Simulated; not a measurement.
## Cu (Fm-3m): lattice vibrations

```yaml
crystal:
  lattice:
    - [0.00000, 1.78855, 1.78855]
    - [1.78855, 0.00000, 1.78855]
    - [1.78855, 1.78855, 0.00000]
  atoms:
    - { symbol: Cu, position: [0.00000, 0.00000, 0.00000] }
```

The conventional cell has a = 3.577 Å, b = 3.577 Å, c = 3.577 Å, α = 90.00°, β = 90.00°, γ = 90.00°. Around Cu (atom 1) lie 12 Cu at 2.53 Å.

Computed, not measured; unless marked otherwise by r²SCAN, all-electron LAPW, scalar-relativistic. k mesh 24×24×24, Fermi-Dirac smearing of 0.100 eV, basis error target 1 meV/atom. The cell was relaxed by PAW under this functional.

Atoms are displaced by 0.01 Å in the smallest supercells that hold the wave vectors of a 4×4×4 mesh. Negative values stand for unstable modes.

Q: What are the phonon energies at the solved wave vectors, in cm⁻¹?

A: 

```json
{"q": "0.250 0.000 0.000", "point": "–", "modes (cm⁻¹)": "83.4 (×2), 191.0"}
{"q": "0.500 0.000 0.000", "point": "L", "modes (cm⁻¹)": "118.9 (×2), 257.6"}
{"q": "0.250 0.250 0.000", "point": "–", "modes (cm⁻¹)": "128.4 (×2), 188.7"}
{"q": "0.500 0.250 0.000", "point": "–", "modes (cm⁻¹)": "151.1, 175.6, 239.2"}
{"q": "-0.250 0.250 0.000", "point": "–", "modes (cm⁻¹)": "119.2, 177.4, 224.4"}
{"q": "0.500 0.500 0.000", "point": "X", "modes (cm⁻¹)": "179.0 (×2), 253.2"}
{"q": "-0.250 0.500 0.250", "point": "W", "modes (cm⁻¹)": "174.4, 216.0 (×2)"}
```

Q: Is the structure dynamically stable at these wave vectors?

A: Yes, no mode is unstable there; wave vectors off this mesh aren't tested.

Q: How well do frozen-core PAW files reproduce these all-electron values?

A: With a cutoff of 500 eV and displacements of 0.0025 Å, the r.m.s. difference over the modes is 0.3 cm⁻¹; the largest difference is 258.1 (PAW) against 257.6 cm⁻¹ (LAPW).

Dispersion interpolated along Gamma–X–U–K–Gamma–L–W–X (exact only at the mesh points), cm⁻¹:

```tsv
distance (Å⁻¹)	ω1	ω2	ω3
0.000	0	0	0
0.586	91	91	135
1.171	156	156	226
1.756	179	179	253
1.964	177	183	251
2.171	171	192	244
2.377	161	205	233
2.736	162	206	227
3.095	162	206	227
3.453	161	205	233
4.074	119	177	224
4.695	59	98	156
5.316	0	0	0
5.823	59	59	138
6.330	103	103	229
6.837	119	119	258
7.251	130	151	250
7.665	156	197	231
8.079	174	216	216
8.372	176	197	235
8.665	178	183	249
8.958	179	179	253
```

Keep in mind: responses of metals move with mesh and smearing; the frozen-core PAW files of the compared runs were fitted under PBE, their cores solved anew for this functional.

Timing: of two timed runs behind this (r2SCAN phonon), the shorter needed 13 min of wall time and the longer 67 min, on 2 threads of Intel Xeon 6975P-C (Granite Rapids). Launch command: `dft run input.yaml --threads 2 --pin off --max-ram 10240MiB --backend cpu --events-out ev --progress --plain --runs-dir out`. The hosts were shared, and the program was a development build.
